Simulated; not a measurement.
Input and command of a calculation (plane waves; scalar-relativistic PAW potentials unless the input names others):

```yaml
crystal:
  lattice:
    - [5.0048222633, 0.0, 0.0]
    - [0.0, 5.0048222633, 0.0]
    - [0.0, 0.0, 5.0048222633]
  atoms:
    - { symbol: Sr, position: [0.0, 0.0, 0.0] }
    - { symbol: Pb, position: [0.0, 0.5, 0.5] }
    - { symbol: Pb, position: [0.5, 0.0, 0.5] }
    - { symbol: Pb, position: [0.5, 0.5, 0.0] }
basis:
  ecutwfc: 420
kpoints:
  mp_grid: { grid: [8, 8, 8] }
hamiltonian:
  xc: pbe
scf:
  occupations: { method: gaussian, width: 0.1 }
  conv_thr: 0.3
  max_iter: 80
output:
  forces: true
  eigenvalues: true
  stress: true
```

```bash
dft run input.yaml --threads 1 --pin off --max-ram 1331MiB --backend cpu --events-out ev --progress --plain --runs-dir out
```

Q: What is wrong with this input?

A: The program refuses it, because of a keyword of another program (scf.conv_thr: not typed → 0.3). Without that key it is accepted.

Abridged log:
```
Error: YAML parse error: error: line 19 column 3: unknown field `conv_thr`, expected one of max_iter, algorithm, n_extra_bands, self_checks, convergence, lower_state_search, omitted_lower_state_checks, lower_solution_reach, mixing, occupations, eigensolver, initial_density, exx
  --> <input>:19:3
   |
17 | scf:
18 |   occupations: { method: gaussian, width: 0.1 }
19 |   conv_thr: 0.3
   |   ^ unknown field `conv_thr`, expected one of max_iter, algorithm, n_extra_bands, self_checks, convergence, lower_state_search, omitted_lower_state_checks, lower_solution_reach, mixing, occupations, eigensolver, initial_density, exx
20 |   max_iter: 80
21 | output:
   |
```